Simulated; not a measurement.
**HgF₂: vacancy migration on the F sublattice**

These are results of DFT PBE+D3(BJ), scalar-relativistic, plane waves, PAW, not measurements. Cutoff 420 eV, Γ-centred 4×4×4 k-points, Gaussian smearing of 0.05 eV. Spin–orbit coupling is left out, which can shift energies with elements as heavy as these. No spin polarisation.

The perfect supercell:

```cif
data_structure
_symmetry_space_group_name_H-M 'P 1'
_symmetry_Int_Tables_number 1
_cell_length_a 7.9297
_cell_length_b 7.9297
_cell_length_c 7.9297
_cell_angle_alpha 60.000
_cell_angle_beta 60.000
_cell_angle_gamma 60.000
_cell_volume 352.58
loop_
_atom_site_label
_atom_site_type_symbol
_atom_site_fract_x
_atom_site_fract_y
_atom_site_fract_z
_atom_site_occupancy
Hg1 Hg 0.50000 0.50000 0.00000 1
Hg2 Hg 0.50000 0.00000 0.00000 1
Hg3 Hg 0.00000 0.50000 0.00000 1
Hg4 Hg 0.00000 0.00000 0.00000 1
Hg5 Hg 0.50000 0.50000 0.50000 1
Hg6 Hg 0.50000 0.00000 0.50000 1
Hg7 Hg 0.00000 0.50000 0.50000 1
Hg8 Hg 0.00000 0.00000 0.50000 1
F1 F 0.12500 0.12500 0.12500 1
F2 F 0.12500 0.62500 0.12500 1
F3 F 0.62500 0.12500 0.12500 1
F4 F 0.62500 0.62500 0.12500 1
F5 F 0.12500 0.12500 0.62500 1
F6 F 0.12500 0.62500 0.62500 1
F7 F 0.62500 0.12500 0.62500 1
F8 F 0.62500 0.62500 0.62500 1
F9 F 0.37500 0.37500 0.37500 1
F10 F 0.37500 0.87500 0.37500 1
F11 F 0.87500 0.37500 0.37500 1
F12 F 0.87500 0.87500 0.37500 1
F13 F 0.37500 0.37500 0.87500 1
F14 F 0.37500 0.87500 0.87500 1
F15 F 0.87500 0.37500 0.87500 1
F16 F 0.87500 0.87500 0.87500 1
```

Atom 9 (F) is removed, leaving a vacancy of charge +1 (uniform background), and atom 20 jumps 2.80 Å into it. The vacancy and the half-way point are each relaxed at fixed cell, keeping their symmetry. The supercell is small.

Problem. How high does the half-way point lie?

Solution. 0.22 eV above the relaxed vacancy, with the jumping atom 0.00 Å off the straight line, where the cell's symmetry pins it, so a bent path, which could be lower, wasn't tried. This is the barrier if that point is a first-order saddle, which wasn't checked.

Cost: 2 runs of about 14 core-minutes in all, on Arm Neoverse V1 (shared hosts).